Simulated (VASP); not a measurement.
# SiS2: single point with PBE

SiS2:

```
CELL_PARAMETERS angstrom
-2.77961 2.77961 4.33698
2.77961 -2.77961 4.33698
2.77961 2.77961 -4.33698
ATOMIC_POSITIONS crystal
S 0.65779 0.62288 0.53170
S 0.36584 0.90705 0.03874
S 0.87224 0.34217 0.96869
S 0.07892 0.12010 0.45324
Si 0.00486 0.99787 0.00203
Si 0.74114 0.25111 0.49083
```

The cell comes from a database or a generator and needn't be the stable form of this composition.

The cell isn't the ideal one: atoms moved at random, drawn with an rms of 0.05 Å.

```json
{"Program": "VASP 6.6.1", "Task": "single point", "Functional": "PBE", "Potentials or basis": "VASP PAW PBE potentials, release 64 (S, Si)", "Cutoff": "520 eV", "k mesh": "7 × 7 × 7", "Occupations": "fermi-dirac, width 0.05 eV", "Spin": "no spin polarisation", "Further INCAR settings": "ALGO = Normal; EDIFF = 1e-07; NBANDS = 25"}
```

```
Pressure               : 3.3 GPa
Largest force          : 1.549 eV/Å
Band gap on the k mesh : 3.27 eV, indirect (least direct gap 3.41 eV)
```

Forces on the atoms (eV/Å):
```
S    0.335 -0.571  0.258
S   -1.169  0.637  0.582
S   -0.379 -0.185  0.184
S    0.326  0.686 -0.313
Si   0.625 -1.390 -0.276
Si   0.263  0.824 -0.436
```

Stress tensor (GPa, compression positive):
```
 3.55 -1.21 -0.68
-1.21  3.82  1.10
-0.68  1.10  2.60
```

Levels at points of the mesh, in eV from the valence-band top:
```tsv
k point	band 14	band 15	band 16	band 17	band 18	band 19
(0.00, 0.00, 0.00)	-0.55	-0.45	-0.15	3.27	4.36	4.63
```

It took 7.8 min on 1 thread of AMD EPYC 9R45 (Zen 5) (shared host), peak memory 0.58 GiB.

Caveat: an odd mesh through Γ misses points on the zone boundary, where band edges often lie.
